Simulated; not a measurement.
CsH, one cell by several methods

```yaml
crystal:
  lattice:
    - [3.81841, 0.00000, 0.00000]
    - [0.00000, 3.81841, 0.00000]
    - [0.00000, 0.00000, 3.81841]
  atoms:
    - { symbol: Cs, position: [0.00000, 0.00000, 0.00000] }
    - { symbol: H, position: [0.50000, 0.50000, 0.50000] }
```

Atoms are numbered in the order listed.

Structure from Materials Project entry mp-632319 (possibly hypothetical), not relaxed further.

No spin–orbit coupling, which matters for the heavy atoms here.

Methods: DFT, r2SCAN, PAW with the program's default frozen-core files, scalar-relativistic; DFT, r2SCAN, all-electron PAW with datasets made for the crystal, scalar-relativistic; DFT, r2SCAN, all-electron LAPW, scalar-relativistic.

For PAW: a Γ-centred 8×8×8 k mesh, Fermi–Dirac smearing of 0.01 eV, cutoff 500 eV, no spin polarisation; the PAW files were made with PBE, and the program remakes their frozen cores for this functional. The crystal-made all-electron datasets (AE datasets) take a cutoff of 300 eV at this cell. LAPW targets a basis error of 0.5 meV/atom. The runs share mesh, smearing and spin set-up. Plane-wave (PAW) pressures include the program's estimate of the Pulay term.

Stress and pressure are positive in compression.

Levels count from the top of the valence band.

```csv
quantity,PAW,AE datasets,LAPW
pressure (GPa),-0.05,-0.04,-0.05
band gap (eV),3.183,3.184,3.184
highest filled level at M (eV),-1.194,-1.194,-1.194
lowest empty level at M (eV),5.029,5.030,5.029
highest filled level at Γ (eV),-1.867,-1.867,-1.867
lowest empty level at Γ (eV),3.839,3.840,3.840
highest filled level at R (eV),0.000,0.000,0.000
lowest empty level at R (eV),3.183,3.184,3.184
```

PAW's pressure differs from the LAPW value by about 0.01 GPa or less.

Run times: 3 timed runs behind this (inputs of 2 atoms) needed 7 to 20 s of wall time each, on one thread (processor not recorded). Launch command: `dft run input.yaml --threads 1 --pin off --max-ram 2048MiB --backend cpu --events-out ev --progress --plain --runs-dir out`. The program was a development build.
